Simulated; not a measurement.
Relaxed bulk TaN, space group P-6m2 (No. 187):

```cif
data_structure
_symmetry_space_group_name_H-M 'P-6m2'
_symmetry_Int_Tables_number 187
_cell_length_a 2.9240
_cell_length_b 2.9240
_cell_length_c 2.8707
_cell_angle_alpha 90.000
_cell_angle_beta 90.000
_cell_angle_gamma 120.000
_cell_volume 21.26
loop_
_atom_site_label
_atom_site_type_symbol
_atom_site_symmetry_multiplicity
_atom_site_Wyckoff_symbol
_atom_site_fract_x
_atom_site_fract_y
_atom_site_fract_z
_atom_site_occupancy
Ta1 Ta 1 d 0.33333 0.66667 0.50000 1
N1 N 1 a 0.00000 0.00000 0.00000 1
```

Computed with DFT PBEsol, scalar-relativistic, plane waves, PAW. Cutoff 420 eV, k spacing 0.19 to 0.25 Å⁻¹, dipole correction; no spin polarisation.

Slabs with different planes and terminations (top/bottom plane) are cut from it in 1×1 cells and relaxed. Each holds whole formula units counted by Ta and an excess Δn of N (negative: a deficit); ΔE is its energy over those formula units in the bulk and the excess in the standard state of N. The formation energy of TaN is -2.674 eV a formula unit (uncorrected), so Δμ(N) runs from -2.674 eV to 0 if no other compound intervenes.

```csv
slab,A (Å²),Δn(N),ΔE (eV)
"(201) TaN/TaN, Ta10N10",18.35,0,7.465
"(100) Ta/N, Ta5N5",8.39,0,3.181
"(100) N/Ta, Ta5N5",8.39,0,6.493
"(001) Ta/Ta, Ta5N4",7.40,-1.00,5.839
"(101) Ta/N, Ta6N6",11.19,0,6.845
"(101) N/Ta, Ta6N6",11.19,0,4.761
```

Q: Work out each slab's surface energy at the N-rich and N-poor ends.

A: γ = [ΔE − Δn·Δμ(N)]/(2A) × 16.02 J/m² per eV/Å², the mean of both faces:

```csv
slab,N-rich (J/m²),N-poor (J/m²)
"(201) TaN/TaN, Ta10N10",3.26,3.26
"(100) Ta/N, Ta5N5",3.04,3.04
"(100) N/Ta, Ta5N5",6.20,6.20
"(001) Ta/Ta, Ta5N4",6.32,3.43
"(101) Ta/N, Ta6N6",4.90,4.90
"(101) N/Ta, Ta6N6",3.41,3.41
```

Q: Does the lowest surface change with the conditions?

A: No: among these slabs (100) Ta/N, Ta5N5 is lowest at both ends, and since each γ is a straight line in Δμ, throughout the range.

Only the planes named were cut, so another facet can lie lower still. Reconstructions in larger cells weren't sought.

The reference crystal is a form of TaN, which isn't its usual structure.

Time and hardware: 19 of the runs behind this needed 1.2 s to 20 min of wall time each (median 92 s), on 1 to 4 threads of various Arm Neoverse and Intel Xeon processors (where recorded). Among them: PBEsol single point (10 runs, 2 to 20 atoms), 2.7 s to 4.1 min each on 1 to 2 threads; PBEsol cell relaxation (2 atoms), 2.6 min on one thread; PBEsol relaxation (6 runs, 9 to 20 atoms), 74 s to 20 min each on 1 to 2 threads. The times give a sense of scale, and aren't a controlled comparison. Some hosts were shared, and the program was a development build.
